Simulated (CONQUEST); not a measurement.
Crystal: SnAs.

```
Sn As
1.0
     4.01707    0.00000    0.00000
     0.00000    4.01707    0.00000
     0.00000    0.00000    5.68100
Sn As
2 2
Cartesian
  0.0000 0.0000 0.0000
  2.0085 2.0085 2.8405
  0.0000 0.0000 2.8405
  2.0085 2.0085 0.0000
```

| Quantity | Value |
| --- | --- |
| Program | CONQUEST 1.3 |
| Task | single point |
| Functional | PBE |
| Potentials or basis | PseudoDojo NC PBE, DZ, grid cutoff 120 Ha |
| k mesh | 7 × 7 × 5 |
| Occupations | fermi-dirac, width 0.05 eV |
| Spin | no spin polarisation |

On this cell: pressure 8.1 GPa; largest force zero by symmetry; band gap on the k mesh none (metal or under the smearing width).

The same run follows on a disturbed copy (atoms moved at random, drawn with an rms of 0.05 Å):

```
CELL_PARAMETERS angstrom
4.01707 0.00000 0.00000
0.00000 4.01707 0.00000
0.00000 0.00000 5.68100
ATOMIC_POSITIONS crystal
Sn 0.00317 0.00501 0.00614
Sn 0.50317 0.50501 0.50614
As 0.49307 0.50592 0.00131
As 0.99307 0.00592 0.50131
```

What does the disturbed cell give?

The energy (extrapolated to zero smearing) moves by +1.2 meV/atom; pressure 8.0 GPa; largest force 0.116 eV/Å; band gap on the k mesh none (metal or under the smearing width).

Forces in eV/Å, atoms in the order of the input:
```
Sn  -0.091  0.010 -0.071
Sn  -0.091  0.010 -0.071
As   0.075  0.005  0.081
As   0.075  0.005  0.081
```

The forces don't sum to zero, so they hold noise of the program's grid.

Caveats: the atomic basis is small; the basis of atomic orbitals isn't converged, which shifts pressures, moduli and gaps; the box holds several primitive cells, so bands are folded and the points are those of the box's own zone (some runs).

Of two timed runs behind this (PBE single point), the shorter took 26 s of wall time and the longer 28 s, on one thread of Intel Xeon Platinum 8488C (Sapphire Rapids). Launch command: `OMP_NUM_THREADS=1 Conquest`. The hosts were shared with other jobs, which can slow a run.
